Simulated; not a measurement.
# EuAl2Ga2 (I4/mmm): equation of state

An exercise on one series of results from a longer session: the logs are not shown, and one member is left open.

Computed with an electronic-structure code (DFT PBE, scalar-relativistic, plane waves, PAW, unless a step's input says otherwise).

3 further runs of the same task are left out: 3 that didn't finish. Runs told in other sessions of the task aren't counted.

### The structure to begin with

Symmetry: I4/mmm, No. 139, tetragonal system. The conventional cell has a = 4.293 Å, b = 4.293 Å, c = 11.029 Å, α = 90.00°, β = 90.00°, γ = 90.00°. Al (site symmetry -4m2) is surrounded by 4 Ga at 2.62 Å. Around Eu (site symmetry 4/mmm) lie 8 Ga at 3.28 Å and 8 Al at 3.49 Å. Ga (site symmetry 4mm) is surrounded by 1 Ga at 2.51 Å and 4 Al at 2.62 Å.

Structure file:

```
CELL_PARAMETERS angstrom
-2.14656 2.14656 5.51446
2.14656 -2.14656 5.51446
2.14656 2.14656 -5.51446
ATOMIC_POSITIONS crystal
Al 0.75000 0.25000 0.50000
Al 0.25000 0.75000 0.50000
Eu 0.00000 0.00000 0.00000
Ga 0.61358 0.61358 0.00000
Ga 0.38642 0.38642 0.00000
```

This cell comes from an earlier session at PBE: 20.327 Å³/atom at 0.01 GPa, on a 10×10×10 mesh.

Volume factors to run: 0.980, 1.020, 0.960, 1.040, 1.070, 1.100, 0.945.

Set-up of the first run:

input.yaml

```yaml
crystal:
  lattice:
    - [-2.1321521697, 2.1321521697, 5.4774496042]
    - [2.1321521697, -2.1321521697, 5.4774496042]
    - [2.1321521697, 2.1321521697, -5.4774496042]
  atoms:
    - { symbol: Al, position: [0.75, 0.25, 0.5] }
    - { symbol: Al, position: [0.25, 0.75, 0.5] }
    - { symbol: Eu, position: [0.0, 0.0, 0.0], spin: 7.45 }
    - { symbol: Ga, position: [0.6135787, 0.6135787, 0.0] }
    - { symbol: Ga, position: [0.3864213, 0.3864213, 0.0] }
basis:
  ecutwfc: 420
  ecutrho_ratio: 4
kpoints:
  mp_grid: { grid: [10, 10, 10] }
hamiltonian:
  xc: pbe
scf:
  occupations: { method: gaussian, width: 0.05 }
output:
  forces: true
  stress: true
  eigenvalues: true
  populations: true
magnetization:
  spin_polarized: true
relax:
  f_tol: 0.01
  max_steps: 40
  cell: { stress_tol: 0.1, fix: [volume] }
```

Started as:

```
$ dft run input.yaml --threads 4 --pin off --max-ram 7168MiB --backend cpu --events-out ev --progress --plain --runs-dir out
```

Among the steps run: Scaling the volume by 0.980; Volume × 1.020; Scaling the volume by 0.960; Volume × 1.040; Volume × 1.070; Volume × 1.100; At 0.945 of the relaxed volume.

One table of the session follows, with a row left open; its other results are not shown here.

It belongs to the step «Energy and pressure against volume». 

```
volume (Å³/atom)  energy (meV/atom)  pressure (GPa)  moment of atom 3 (μB)
          19.209              12.90            3.90                   6.75
          19.514               6.63            2.72                   6.75
          19.921               1.60            1.29                   6.77
          20.327               0.00            0.01                   6.78
          20.734               1.46           -1.13                   6.79
          21.140                  ?               ?                      ?
          21.750              16.19           -3.41                   6.81
          22.360              31.21           -4.49                   6.83
```

**Question.** Estimate the row for volume (Å³/atom) = 21.140.

Worked estimate for «energy (meV/atom)». A straight line through the neighbours (20.734, 1.46) and (21.750, 16.19) gives 1.46 + (16.19 − 1.46) × (21.140 − 20.734) / (21.750 − 20.734) = 7.35; a parabola fitted to 4 rows on both sides gives 5.75.

**Answer.** energy (meV/atom): 5.61; pressure (GPa): -2.13; moment of atom 3 (μB): 6.80. In «energy (meV/atom)» the line misses by +1.74 and the parabola by +0.14.

To keep in mind: Warnings in the runs' records: given moment on shells, stability check not made.

Time and hardware: 8 of the runs behind this (inputs of 5 atoms) took 24 to 43 s of wall time each (median 32 s), on 4 threads of Intel Xeon 6975P-C (Granite Rapids). The hosts were shared, and the program was a development build.
